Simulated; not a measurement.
## Relaxing Li2CO3

Theory: DFT PBE, scalar-relativistic, plane waves, PAW. Cutoff 420 eV, Γ-centred k mesh, Gaussian smearing, no spin polarisation in the final step.

The start is a database structure of Li2CO3, space group C2/c (No. 15).

```
CELL_PARAMETERS angstrom
4.17965 -2.48625 0.00000
4.17965 2.48625 0.00000
-2.60250 0.00000 5.62459
ATOMIC_POSITIONS crystal
Li 0.74810 0.64490 0.33440
Li 0.35510 0.25190 0.16560
Li 0.25190 0.35510 0.66560
Li 0.64490 0.74810 0.83440
C 0.93430 0.06570 0.75000
C 0.06570 0.93430 0.25000
O 0.67870 0.32130 0.75000
O 0.32130 0.67870 0.25000
O 0.20940 0.08240 0.81270
O 0.91760 0.79060 0.68730
O 0.79060 0.91760 0.18730
O 0.08240 0.20940 0.31270
```

Steps on the 4×4×4 mesh (12 atoms). 5 of 7 steps are shown, and the free energy counts from the last. Trial steps that were taken back and renewals of the plane-wave basis can be among the rows.

| step | ΔF (meV/atom) | V (Å³/atom) | P (GPa) | largest force component (eV/Å) |
| --- | --- | --- | --- | --- |
| 1 | 5.4 | 9.74 | 4.65 | 0.816 |
| 2 | 1.8 | 9.91 | 1.59 | 0.247 |
| 5 | 0.1 | 10.04 | 0.21 | 0.025 |
| 6 | 0.4 | 10.11 | 0.14 | 0.030 |
| 7 | 0.0 | 10.11 | 0.17 | 0.030 |

A final relaxation ran on a 6×6×4 mesh. The relaxed crystal, C2/c (No. 15):

Space group C2/c (No. 15). a = 8.366 Å, b = 5.012 Å, c = 6.347 Å, α = 90.00°, β = 114.09°, γ = 90.00°
```
atom site symmetry x y z
  Li    8f         1  0.6987  0.9498  0.8396
   C    4e         2  0.5000  0.5649  0.2500
   O    4e         2  0.5000  0.8207  0.2500
   O    8f         1  0.1473  0.9347  0.3149
```

* Volume per atom: 10.12 Å³
* Density: 2.02 g/cm³
* Energy over the elements: -1.914 eV/atom
* Gap on the 6×6×4 mesh: 5.15 eV

Formation energies are uncorrected and refer to the elements' standard structures at the same level (O₂ as a molecule).

The final run used a 6×6×4 mesh on its 12-atom cell and 0.02 eV smearing.

Symmetry constrained the relaxation, so the result can be a saddle point.

Cost: 3 runs of about 2.2 core-minutes in all, on Intel Xeon Platinum 8259CL (Skylake/Cascade Lake) (shared hosts).